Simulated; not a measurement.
# Sc7CBr12: field gradients at two levels of theory

Cell: a Materials Project structure (computed, not necessarily an observed phase), taken as it stands.

Space group R3:H (No. 146); a = 13.7723, c = 9.2714 Å, γ = 120.00°.

| site | Wyckoff | site symmetry | x | y | z |
| --- | --- | --- | --- | --- | --- |
| Sc1 | 3a | 3. | 0.0000 | 0.0000 | 0.4793 |
| Sc2 | 9b | 1 | 0.1114 | 0.9563 | 0.8656 |
| Sc5 | 9b | 1 | 0.1500 | 0.1080 | 0.1467 |
| C | 3a | 3. | 0.0000 | 0.0000 | 0.9990 |
| Br9 | 9b | 1 | 0.7446 | 0.1042 | 0.3335 |
| Br12 | 9b | 1 | 0.1746 | 0.1245 | 0.6684 |
| Br15 | 9b | 1 | 0.6406 | 0.7478 | 0.6729 |
| Br18 | 9b | 1 | 0.1334 | 0.9464 | 0.3349 |

One atom of each set is listed; the run and its k-mesh use a cell of 20 atoms with edges of 8.53, 8.53, 8.53 Å.

First run. Level of theory: DFT, PBE, plane waves and PAW, scalar-relativistic, 420 eV cutoff, Γ-centred 4×4×4 k-points, Fermi–Dirac smearing 0.05 eV.

| site | V_zz (10²¹ V/m²) | η |
| --- | --- | --- |
| Sc1 | -1.14 | 0.00 |
| Sc2 | -2.36 | 0.56 |
| Sc5 | -1.95 | 0.63 |
| Br9 | -16.11 | 0.91 |
| Br12 | 4.79 | 0.72 |
| Br15 | -16.34 | 0.91 |
| Br18 | -3.70 | 0.83 |

Second run. The same atoms and settings, except that the functional is r2SCAN, the cutoff is 500 eV and the mesh is 5×5×5.

Problem. Given the first result, estimate the second.

Solution. 

```
site    V_zz     η  change of V_zz
 Sc1   -1.36  0.00           -0.22
 Sc2   -2.38  0.53           -0.02
 Sc5   -1.97  0.60           -0.02
 Br9  -15.44  0.90           +0.67
Br12    4.69  0.69           -0.10
Br15  -15.69  0.91           +0.65
Br18   -3.41  0.77           +0.29
```

The largest change of V_zz is on Br9, from -16.11 to -15.44. In per cent, |V_zz| changes by +1 on Sc, -8 to -2 on Br (all sites that start above 2). Sites with |V_zz| of 0.02 or less aren't listed.

Time and hardware: of two timed runs behind this (inputs of 20 atoms), the shorter took 2.1 min of wall time and the longer 7.4 min, on one thread of Arm Neoverse V2. Launch command: `dft run input.yaml --threads 1 --pin off --max-ram 2560MiB --backend cpu --events-out ev --progress --plain --runs-dir out`. The hosts were shared, so the times are rough. The program was a development build.
